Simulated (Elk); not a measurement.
## Co under changes of volume

One of the cells (10.853 Å³/atom); the others are scaled copies at fixed shape and fractional positions:

```
CELL_PARAMETERS angstrom
2.48837 0.00000 0.00000
-1.24419 2.15499 0.00000
0.00000 0.00000 4.04777
ATOMIC_POSITIONS crystal
Co 0.66667 0.33333 0.75000
Co 0.33333 0.66667 0.25000
```

- Program: Elk 11.2.3 (patched build)
- Functional: PBEsol
- Potentials or basis: APW+lo converged
- rgkmax: 10
- k mesh: 12 × 12 × 7
- Occupations: fermi-dirac, width 0.05 eV
- Spin: collinear spin, ferromagnetic start
- Seed fields in the spheres: [2.0, 2.0] a.u.

```csv
volume (Å³/atom),energy over the lowest point (meV/atom),moment (μB per cell)
10.002,8.50,3.02
10.215,0.85,3.07
10.427,0.00,3.13
10.853,15.75,3.23
11.066,31.35,3.27
11.279,?,?
```

Question: What does the run at 11.279 Å³/atom give?

Answer: Energy over the lowest point 51.37 meV/atom; moment 3.31 μB per cell.

Worked out: A Birch-Murnaghan fit of order 3 (a polynomial in V^(-2/3)) to the other rows has its minimum at 10.35 Å³/atom with B0 = V·E''(V) = 230 GPa and B' = 4.0 at fixed shape and positions, which overstates the stiffness. It gives 51.39 meV/atom at 11.279 Å³/atom, against the run's 51.37. A straight line through the other rows of the moment, of slope 0.238 μB per Å³/atom, extrapolates to 3.33 μB, against the run's 3.31.

Energies are extrapolated to zero smearing.

Caveats: no other magnetic states were tried; some core charge leaks from the spheres.

Timing: 6 timed runs behind this (PBEsol equation of state; inputs of 2 atoms) took 2.8 to 3.3 min of wall time each (median 2.8 min), on 4 threads of Intel Xeon Platinum 8488C (Sapphire Rapids). Launch command: `OMP_NUM_THREADS=4 elk`. The hosts were shared with other jobs, which can slow a run.
